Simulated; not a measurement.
Crystal: Te2Pd (Merenskyite).

```
Te Pd
1.0
     4.03650    0.00000    0.00000
    -2.01825    3.49571    0.00000
     0.00000    0.00000    5.12620
Te Pd
2 1
Direct
  0.66667 0.33333 0.75000
  0.33333 0.66667 0.25000
  0.00000 0.00000 0.00000
```

- Program: an electronic-structure code
- Task: relaxation of cell and atoms
- Functional: BLYP
- Dispersion: D4
- Potentials or basis: built-in PAW
- Cutoff: 420 eV (not typed: the program's choice for these potentials)
- k mesh: 8 × 8 × 5
- Occupations: fermi-dirac, width 0.05 eV
- Spin: no spin polarisation

At the start: volume 24.11 Å³/atom.

Problem. How do energy, volume and symmetry change on relaxing?

Solution. It ends after 6 steps and the volume is 24.88 Å³/atom (+3.2 %); space group P-3m1 (No. 164, to 0.05 Å).

The path:
| step | energy change (eV) | largest force (eV/Å) | volume (Å³) |
| --- | --- | --- | --- |
| 1 | 0.0000 | 1.3170 | 72.33 |
| 2 | -0.1129 | 0.6884 | 75.53 |
| 3 | -0.1771 | 0.1119 | 75.22 |
| 4 | -0.1801 | 0.0153 | 74.46 |
| 5 | -0.1802 | 0.0021 | 74.63 |
| 6 | -0.1807 | 0.0021 | 74.63 |

Final structure:
```
CELL_PARAMETERS angstrom
4.08096 0.00000 0.00000
-2.04048 3.53421 0.00000
0.00000 0.00000 5.17411
ATOMIC_POSITIONS crystal
Te 0.66667 0.33333 0.72852
Te 0.33333 0.66667 0.27148
Pd 0.00000 0.00000 0.00000
```

Caveat: the plane-wave basis is chosen anew once the cell has moved, so the energies of steps on either side of that aren't comparable; the PAW data sets come from PBE, with cores solved anew for the run's functional, which leaves a small shift of forces and pressure.

The BLYP+D4 cell relaxation behind this (3 atoms in its input) took 66 s (wall time) on 2 threads of Intel Xeon at 2.5 GHz (Skylake/Cascade Lake), with a peak memory of 0.43 GiB. Launch command: `dft run input.yaml --threads 2 --pin off --max-ram 5632MiB --backend cpu --events-out ev --progress --plain --runs-dir out`. The host was shared, and the program was a development build.
